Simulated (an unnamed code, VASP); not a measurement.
# FePt3 (Isoferroplatinum) in VASP and in the unnamed code

Contents of INCAR:

```
SYSTEM = FePt3
PREC = Accurate ; ENCUT = 520
EDIFF = 1E-7 ; ISMEAR = -1
SIGMA = 0.05 ; LREAL = .False.
LASPH = .True. ; NELM = 150
ALGO = Normal ; ISIF = 2
LWAVE = .False. ; LCHARG = .False.
ISPIN = 2 ; MAGMOM = 0 0 0 3
LORBIT = 11 ; LMAXMIX = 4
GGA = PE ; NBANDS = 31
```

The input KPOINTS:

```
regular mesh
0
Gamma
  7 7 7
  0 0 0
```

Contents of POSCAR:

```
FePt3
1.0
    3.8895901497      0.0000000000      0.0000000000
    0.0000000000      3.8895901497      0.0000000000
    0.0000000000      0.0000000000      3.8895901497
Pt Fe
3 1
Direct
    0.5000000000      0.5000000000      0.0000000000
    0.5000000000      0.0000000000      0.5000000000
    0.0000000000      0.5000000000      0.5000000000
    0.0000000000      0.0000000000      0.0000000000
```

The input input.yaml:

```yaml
crystal:
  lattice:
    - [3.8895901497, 0.0, 0.0]
    - [0.0, 3.8895901497, 0.0]
    - [0.0, 0.0, 3.8895901497]
  atoms:
    - { symbol: Pt, position: [0.5, 0.5, 0.0] }
    - { symbol: Pt, position: [0.5, 0.0, 0.5] }
    - { symbol: Pt, position: [0.0, 0.5, 0.5] }
    - { symbol: Fe, position: [0.0, 0.0, 0.0], spin: 3.0 }
hamiltonian:
  xc: pbe
  pseudopotentials: { kind: paw }
magnetization:
  spin_polarized: true
kpoints:
  mp_grid: { grid: [7, 7, 7] }
scf:
  occupations: { method: fermi_dirac, width: 0.05 }
output:
  forces: true
  stress: true
  eigenvalues: true
  write_density: true
  write_potential: true
  elf: true
  volumetric_format: npy
```

Change from the starting cell: volume scaled by 1.02.

Alike in both runs: task single point; functional PBE; k mesh 7 × 7 × 7; occupations fermi-dirac, width 0.05 eV; collinear spin, ferromagnetic start.

|  | VASP | unnamed code |
| --- | --- | --- |
| version | VASP 6.6.1 | unnamed code |
| potentials or method | VASP PAW PBE potentials, release 64 (Pt, Fe) | unnamed-code PAW |
| plane-wave cutoff (eV) | 520 | 420 |
| valence electrons in the cell | 38 | 70 |

VASP gave:

- gap on the k mesh at the Fermi level (eV): none
- pressure (GPa): 3.7
- net moment per atom (μB): 1.08
- size of the moment on the site where the two differ most (μB): 3.23

Problem. Estimate the unnamed code's values.

Solution. gap on the k mesh at the Fermi level (eV): none; pressure (GPa): 4.3; net moment per atom (μB): 1.10; size of the moment on the site where the two differ most (μB): 3.28.

Site moments also hang on the region over which each program counts them. A gap of «none» marks a metal or a gap that the smearing closes. With one functional, cell and mesh, what is left measures potentials, basis and numerics. The two sets of potentials don't hold the same shells in valence.

Spin-orbit coupling is left out, which matters for the levels of Pt.

Run times:

- unnamed code: 8.8 s of wall time on 1 thread of an Intel Xeon at 2.3 GHz, started by `dft run input.yaml --threads 1 --pin off --max-ram 3584MiB --backend cpu --events-out ev --progress --plain --runs-dir out`.

Each run was timed once on a shared host, so it is rough. A time includes anything else that the run computed. The unnamed code was a development build.
